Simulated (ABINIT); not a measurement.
A run of ABINIT 10.8.3 (patched build):

The input run.abi:

```
# Datasets
ndtset 2

# Pseudopotentials
pp_dirpath "./"
pseudos "Sb.GGA_PBE-JTH.xml, Zn.GGA_PBE-JTH.xml, Ca.GGA_PBE-JTH.xml"

# Structure
acell 8.3922737195 8.3922737195 14.1049157942
rprim
     1.0000000000     0.0000000000     0.0000000000
    -0.5000000000     0.8660254038     0.0000000000
     0.0000000000     0.0000000000     1.0000000000
ntypat 3
znucl 51 30 20
natom 5
typat 1 1 2 2 3
xred
            2/3            1/3   0.7429000000
            1/3            2/3   0.2571000000
            2/3            1/3   0.3693000000
            1/3            2/3   0.6307000000
            0.0            0.0            0.0

# Plane-wave basis
ecut 435.382180 eV
pawecutdg 32.0

# Exchange and correlation
ixc -116133

# SCF cycle
nstep 80

# Output
iomode 3
prteig 0
prtebands 0
prtwf 0

# Dataset 1: electrons
kptopt1 1
ngkpt1 5 5 3
nshiftk1 1
shiftk1 0.0 0.0 0.0
nband1 39
occopt1 3
tsmear1 0.2 eV
tolvrs1 1.0e-10
prtden1 1

# Dataset 2: positron in the electrons' density
positron2 1
ixcpositron2 31
getden2 1
kptopt2 0
nkpt2 1
kpt2 0.0 0.0 0.0
nband2 1
occopt2 2
occ2 1.0
posocc2 1.0
toldfe2 1.0e-7
nline2 10
nnsclo2 2
optforces2 0
optstress2 0
prtden2 0
```

Potentials or basis: JTH PAW PBE v2.0.

Command:

```bash
$ abinit run.abi > log 2>&1
```

Hardware: 1 thread of Arm Neoverse V1 (shared host).

**Question.** Estimate the wall time of this run.

**Answer.** Run time: 83 s on 1 thread of Arm Neoverse V1 (shared host), peak memory 0.14 GiB. Counts: scf iterations 25, mpi ranks 1, k points 12, bands 39, plane waves 2651.
